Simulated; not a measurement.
What does the program print for the nuclei with this input?

The cell is a Materials Project structure (computed, not necessarily an observed phase), atoms as given.

```yaml
crystal:
  lattice:
    - [6.5535411176, 0.0, 0.0]
    - [0.0, 11.16220666, 0.0]
    - [-2.5542901859, 0.0, 6.4113350004]
  atoms:
    - { symbol: P, position: [0.31830023, 0.0079695, 0.6040223] }
    - { symbol: P, position: [0.68169977, 0.5079695, 0.3959777] }
    - { symbol: P, position: [0.53862387, 0.13450369, 0.51393044] }
    - { symbol: P, position: [0.46137613, 0.63450369, 0.48606956] }
    - { symbol: P, position: [0.24973504, 0.25835969, 0.4354737] }
    - { symbol: P, position: [0.75026496, 0.75835969, 0.5645263] }
    - { symbol: P, position: [0.52092626, 0.23754871, 0.94600003] }
    - { symbol: P, position: [0.47907374, 0.73754871, 0.05399997] }
    - { symbol: S, position: [0.37120181, 0.06706135, 0.91107931] }
    - { symbol: S, position: [0.62879819, 0.56706135, 0.08892069] }
    - { symbol: S, position: [0.74665823, 0.20527671, 0.79276497] }
    - { symbol: S, position: [0.25334177, 0.70527671, 0.20723503] }
    - { symbol: S, position: [0.28694152, 0.34494291, 0.71682705] }
    - { symbol: S, position: [0.71305848, 0.84494291, 0.28317295] }
    - { symbol: S, position: [0.04455794, 0.10892539, 0.39134621] }
    - { symbol: S, position: [0.95544206, 0.60892539, 0.60865379] }
    - { symbol: S, position: [0.15783514, 0.37441303, 0.21176806] }
    - { symbol: S, position: [0.84216486, 0.87441303, 0.78823194] }
kpoints:
  mp_grid: { grid: [5, 3, 5] }
scf:
  occupations: { method: fermi_dirac, width: 0.05 }
hamiltonian:
  xc: pbe
  pseudopotentials: { kind: paw }
output:
  forces: true
  stress: true
  populations: true
  efg: { quadrupole_moments_barn: { S: -0.0694 }, contact_densities: true }
  write_density: true
  write_potential: true
  elf: true
  volumetric_format: npy
```

```sh
dft run input.yaml --threads 1 --pin off --max-ram 2560MiB --backend cpu --events-out ev --progress --plain --runs-dir out
```

Of the output, the block on the nuclei alone is shown; the set-up, the SCF iterations, energies, forces and stress are cut. One atom of each set with nearly equal values is shown.

```
--- PAW observables at the nuclei: V_zz in 10²¹ V/m², potentials from the cell's mean, atoms counted from 1 ---
  atom   1  P  V_zz =   -11.256207   η = 0.2754   by run symmetry: allowed
            electrostatic potential = -1488.627807 V   contact ρ = 16029.655446 e/Å³
  atom   3  P  V_zz =   -10.899037   η = 0.0928   by run symmetry: allowed
            electrostatic potential = -1488.967876 V   contact ρ = 16027.563478 e/Å³
  atom   5  P  V_zz =    -4.992618   η = 0.3421   by run symmetry: allowed
            electrostatic potential = -1487.376200 V   contact ρ = 16018.284735 e/Å³
  atom   7  P  V_zz =   -12.091498   η = 0.0737   by run symmetry: allowed
            electrostatic potential = -1488.286960 V   contact ρ = 16028.461743 e/Å³
  atom   9  S  V_zz =   -18.840577   η = 0.7047   by run symmetry: allowed   C_q = +31.6161 MHz
            electrostatic potential = -1628.673182 V   contact ρ = 19771.508656 e/Å³
  atom  11  S  V_zz =   -18.900349   η = 0.8143   by run symmetry: allowed   C_q = +31.7164 MHz
            electrostatic potential = -1628.514843 V   contact ρ = 19772.226263 e/Å³
  atom  13  S  V_zz =   -19.734319   η = 0.5789   by run symmetry: allowed   C_q = +33.1159 MHz
            electrostatic potential = -1628.626799 V   contact ρ = 19771.798045 e/Å³
  atom  15  S  V_zz =   -18.042835   η = 0.6194   by run symmetry: allowed   C_q = +30.2774 MHz
            electrostatic potential = -1628.621363 V   contact ρ = 19772.106390 e/Å³
  atom  17  S  V_zz =   +17.163687   η = 0.2240   by run symmetry: allowed   C_q = -28.8021 MHz
            electrostatic potential = -1629.779949 V   contact ρ = 19770.688796 e/Å³
```

The largest force is 0.5 eV/Å, so the atoms aren't at the calculated equilibrium and relaxing them would move these values.

Run time: a run of the calculation behind this (18 atoms in its input) took 66 s on one thread of Intel Xeon 6975P-C (Granite Rapids). The host was shared, so the time is rough. The program was a development build.
